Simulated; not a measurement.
# AlGaAs₂ (R3m), work and stress of cleavage

These are results of DFT r2SCAN, scalar-relativistic, plane waves, PAW, not measurements. The runs took a 500 eV cutoff, a Γ-centred 8×8×2 mesh and Gaussian smearing (0.05 eV). No spin polarisation. Energies are free energies at this smearing, counted from the undisturbed cell; pressure is positive in compression.

The starting cell (relaxed at this level; it needn't be the usual structure):

```
Al Ga As
1.0
    -4.01181    0.00000    0.00000
    -2.00591   -3.47433    0.00000
     0.00000    0.00000   19.65075
Al Ga As
3 3 6
Direct
  0.66667 0.66667 0.10363
  0.00000 0.00000 0.77030
  0.33333 0.33333 0.43697
  0.66667 0.66667 0.60414
  0.00000 0.00000 0.27081
  0.33333 0.33333 0.93748
  0.66667 0.66667 0.22880
  0.00000 0.00000 0.89546
  0.33333 0.33333 0.56213
  0.66667 0.66667 0.72916
  0.00000 0.00000 0.39583
  0.33333 0.33333 0.06250
```

The cut lies on the cell's a–b face, a (0 0 -1) plane (indices in the standard cell, whose axes needn't be the Cartesian ones shown) of area 13.94 Å², between layers 2.46 Å apart. Vector c is lengthened by d along the normal with the atoms' Cartesian places fixed: one unrelaxed cut a cell. The traction is positive where the two halves pull on each other.

| d (Å) | energy (J/m²) | traction (GPa) |
| --- | --- | --- |
| 0.00 | 0.00 | 0.0 |
| 0.50 | 0.58 | 17.0 |
| 1.00 | 1.42 | 15.4 |
| 2.00 | 2.50 | 6.6 |
| 3.00 | 2.87 | 1.6 |
| 6.00 | 2.98 | 0.1 |

Task: What are the work of separation and the cleavage stress, and do they fit the universal binding curve?

Result: The energy levels off near W ≈ 2.98 J/m² (the traction is down to 0.1 GPa), the energy of the two unrelaxed faces, 1.49 J/m² each on average. The largest sampled traction is 17.0 GPa at d = 0.50 Å, and a parabola through it and its two neighbours peaks at σ_max ≈ 18.6 GPa, d ≈ 0.71 Å. The curve E = W[1 − (1 + d/ℓ)exp(−d/ℓ)] peaks in traction at d = ℓ with σ_max = W/(eℓ); with 1 J/m² per Å = 10 GPa this W and σ_max give ℓ = 0.59 Å. A parabola through that curve at the same three d peaks at 0.69 Å, against 0.71 Å here, a fair fit. The cut parts unlike faces (Ga and As); in an ionic crystal that makes them polar, and the energy then depends on the thickness of the slab. The opened faces are metallic here, and spin polarisation, left out, could lower W. Real crystals break at far lower stress, because cracks concentrate it, and on the plane of lowest W, which needn't be this one.

The cut is rigid; relaxing the faces lowers these energies and usually the stresses.

The gap closes along the scan, which can put kinks into the curve.

Cost: 6 runs of about 6.7 core-minutes in all, on Intel Xeon 6975P-C (Granite Rapids) (shared hosts).